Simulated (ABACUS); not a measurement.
SrTl:

```
CELL_PARAMETERS angstrom
4.03200 0.00000 0.00000
0.00000 4.03200 0.00000
0.00000 0.00000 4.03200
ATOMIC_POSITIONS crystal
Tl 0.50000 0.50000 0.50000
Sr 0.00000 0.00000 0.00000
```

| Item | Value |
| --- | --- |
| Program | ABACUS 3.10.1 |
| Task | single point |
| Functional | PBE |
| Potentials or basis | PseudoDojo NC SR 0.4.1 PBE standard |
| Cutoff | 925 eV |
| Density cutoff | 3701 eV |
| Basis | plane waves |
| k mesh | 7 × 7 × 7 |
| Occupations | fermi-dirac, width 0.05 eV |
| Spin | no spin polarisation |

On this cell: pressure 1.4 GPa; largest force zero by symmetry; band gap on the k mesh none (metal or under the smearing width).

The same run follows on a disturbed copy (atoms moved at random, drawn with an rms of 0.05 Å):

```
Tl Sr
1.0
     4.03200    0.00000    0.00000
     0.00000    4.03200    0.00000
     0.00000    0.00000    4.03200
Tl Sr
1 1
Direct
  0.51050 0.49980 0.50530
  0.00426 0.99593 0.98834
```

**Question.** What does the disturbed cell give?

**Answer.** The energy (extrapolated to zero smearing) moves by +2.7 meV/atom; pressure 1.5 GPa; largest force 0.150 eV/Å; band gap on the k mesh none (metal or under the smearing width).

Forces on the atoms (eV/Å):
```
Tl  -0.051 -0.032 -0.137
Sr   0.051  0.032  0.137
```

Run times: of two timed runs behind this (PBE single point; inputs of 2 atoms), the shorter took 3.9 s of wall time and the longer 30 s, on 4 MPI ranks of Intel Xeon Platinum 8581C (Emerald Rapids). Launch command: `OMP_NUM_THREADS=1 mpirun -np 4 abacus > log`. The hosts were shared with other jobs, which can slow a run.
